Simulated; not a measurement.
A plane-wave DFT run (scalar-relativistic PAW potentials unless the input names others): input and command.

```yaml
crystal:
  lattice:
    - [-3.29071463, 0.0, 0.0]
    - [0.0, 0.0, -4.3368114787]
    - [0.0, -10.7172692002, 0.0]
  atoms:
    - { symbol: Sc, position: [0.0, 0.75, 0.6036977562] }
    - { symbol: Sc, position: [0.5, 0.75, 0.0897016536] }
    - { symbol: Sc, position: [0.0, 0.25, 0.9382905518] }
    - { symbol: Sc, position: [0.5, 0.25, 0.4242944491] }
    - { symbol: Al, position: [0.0, 0.75, 0.3285508391] }
    - { symbol: Al, position: [0.5, 0.75, 0.8425469417] }
    - { symbol: Al, position: [0.0, 0.25, 0.1854452636] }
    - { symbol: Al, position: [0.5, 0.25, 0.6994413662] }
basis:
  ecutwfc: 420
kpoints:
  mp_grid: { grid: [14, 11, 5] }
hamiltonian:
  xc: pbesol
  hubbard: { sites: [{ species: Sc, l: d, u_eff: 40.0 }] }
scf:
  occupations: { method: gaussian, width: 0.15 }
  max_iter: 80
output:
  forces: true
  eigenvalues: true
  stress: true
```

```bash
dft run input.yaml --threads 2 --pin off --max-ram 5120MiB --backend cpu --events-out ev --progress --plain --runs-dir out
```

Abridged log:
```
Sc: projections on atomic orbitals take those of the free atom [Ne] 3s2 3p6 3d1 4s2, of charge +0.00 (hamiltonian.pseudopotentials.projection_atoms); the dataset's partial waves leave at most 3.7e-7 of an orbital's norm unspanned inside its sphere
Al: projections on atomic orbitals take those of the free atom [Ne] 3s2 3p1, of charge +0.00 (hamiltonian.pseudopotentials.projection_atoms); the dataset's partial waves leave at most 3.3e-8 of an orbital's norm unspanned inside its sphere
Pseudopotentials: kind: paw
Pseudopotential: Sc, paw, valence charge 11, recommended cutoff 420 eV (normal)
Pseudopotential: Al, paw, valence charge 3, recommended cutoff 420 eV (normal)
Functional definition: PBEsol
Crystal: 8 atoms, lattice volume = 152.948 Å³
Basis set: ecut = 420 eV, 2991 PW (Γ), exchange–correlation on 48×60×144 points (8 copies of the dense FFT grid, shifted against one another)
Bands: 36, of which v1, the nominal top of the filled ones, is band 28 counted from 1 (27 counted from 0)
Symmetry: 8 space group operations
Space group: Pmmn (ITA 59), of the structure as read, at distance tolerance 5.3e-5 Å
k-points: 144 of 770
Initial density: superposition of atomic densities (chi_scale 0.1, normalization cell, long waves of neutral atoms under a Hubbard term (reshape's long-wave potential 0.01 eV rms, cloud 2.91 Å wide))
Initial wavefunctions: pseudopotential atomic-orbital guess
Functional: x = pbesol(κ = 0.804, μ = 0.12345679), c = pbesol(β = 0.046)
SCF iter   1: F=—  HF=-10501.775603 eV  |F-HF|=—  |Δ(HF+E_count)|=         —  Δρ=7.81e-2  dr2=2.63e1  ethr=3.10e-3  ⟨swp⟩=12.5  Hψ=36318  notcnv=0
SCF iter   2: F=—  HF=-10500.101703 eV  |F-HF|=—  |Δ(HF+E_count)|=    1.67e0  Δρ=4.89e-2  dr2=1.11e1  ethr=3.10e-3  ⟨swp⟩=4.2  Hψ=13784  notcnv=0  defer=291
SCF iter   3: F=—  HF=-10497.665224 eV  |F-HF|=—  |Δ(HF+E_count)|=    2.44e0  Δρ=1.08e-2  dr2=2.73e-1  ethr=3.10e-3  ⟨swp⟩=5.0  Hψ=14327  notcnv=0  defer=291
SCF iter   4: F=—  HF=-10497.583479 eV  |F-HF|=—  |Δ(HF+E_count)|=   8.17e-2  Δρ=1.91e-3  dr2=4.70e-3  ethr=4.88e-4  ⟨swp⟩=4.1  Hψ=11351  notcnv=0  defer=278
SCF iter   5: F=—  HF=-10497.582448 eV  |F-HF|=—  |Δ(HF+E_count)|=   1.03e-3  Δρ=4.25e-4  dr2=1.99e-4  ethr=8.39e-6  ⟨swp⟩=4.0  Hψ=11161  notcnv=0  defer=279
SCF iter   6: F=—  HF=-10497.582394 eV  |F-HF|=—  |Δ(HF+E_count)|=   5.47e-5  Δρ=1.03e-4  dr2=2.17e-5  ethr=3.55e-7  ⟨swp⟩=3.9  Hψ=12071  notcnv=0  defer=279
SCF iter   7: F=—  HF=-10497.582386 eV  |F-HF|=—  |Δ(HF+E_count)|=   7.87e-6  Δρ=2.28e-5  dr2=1.27e-6  ethr=3.88e-8  ⟨swp⟩=3.8  Hψ=11545  notcnv=0  defer=279
SCF iter   8: F=-10497.582385 eV  HF=-10497.582385 eV  |F-HF|=2.92e-8  |Δ(HF+E_count)|=   3.60e-7  Δρ=4.35e-6  dr2=4.81e-8  ethr=1.79e-10  ⟨swp⟩=18.2  Hψ=35808  notcnv=0
SCF 1 converged in 8 iterations: F = -10497.582385 eV  dr2 = 4.81e-8
SCF converged after 8 iterations
Free energy (F): -10497.582385 eV
Harris-Foulkes:  -10497.582385 eV  (|F-HF|=2.92e-8)
Internal energy: -10497.539978 eV  (E = F + TS)
E sigma→0 (E₀):  -10497.561182 eV
Entropy (-TS):   -0.042408 eV (-5.301 meV/atom)
Fermi energy:    13.203449 eV
--- Forces (eV/Å), atoms counted from 1 ---
  atom   1  Sc     0.00000000    -1.61642401     0.00000000
  atom   2  Sc     0.00000000    -4.34835571     0.00000000
  atom   3  Sc     0.00000000     4.34835571     0.00000000
  atom   4  Sc     0.00000000     1.61642401     0.00000000
  atom   5  Al     0.00000000     1.18627821     0.00000000
  atom   6  Al     0.00000000     3.00080365     0.00000000
  atom   7  Al     0.00000000    -3.00080365     0.00000000
  atom   8  Al     0.00000000    -1.18627821     0.00000000
--- Stress (GPa, compression-positive) ---
       69.541572       0.000000       0.000000
        0.000000      69.684327       0.000000
        0.000000       0.000000      65.965910
  P = ⅓ Tr σ = 68.3973 GPa (683.973 kbar)
Occupation matrices written to <dir>
```

Problem. What should be changed?

Solution. The fault is an enormous or negative U (hamiltonian.hubbard: not typed → {"sites": [{"species": "Sc", "l": "d", "u_eff": 40.0}]}, the first being the value of the sound run). Setting it back cures it. The run converged all the same, with an energy at zero smearing 6.1 eV/atom above the reference's (the Hamiltonian itself differs), pressure 68.40 GPa, largest force 4.348 eV/Å, no gap on the mesh, so convergence alone doesn't show that an input is right. A reference run from the same start on usual settings converged with pressure 2.96 GPa, largest force 1.284 eV/Å, no gap on the mesh.

Time: 26 s on 2 threads of Intel(R) Xeon(R) 6975P-C (Granite Rapids), with other jobs on the host, peak memory 1.6 GiB.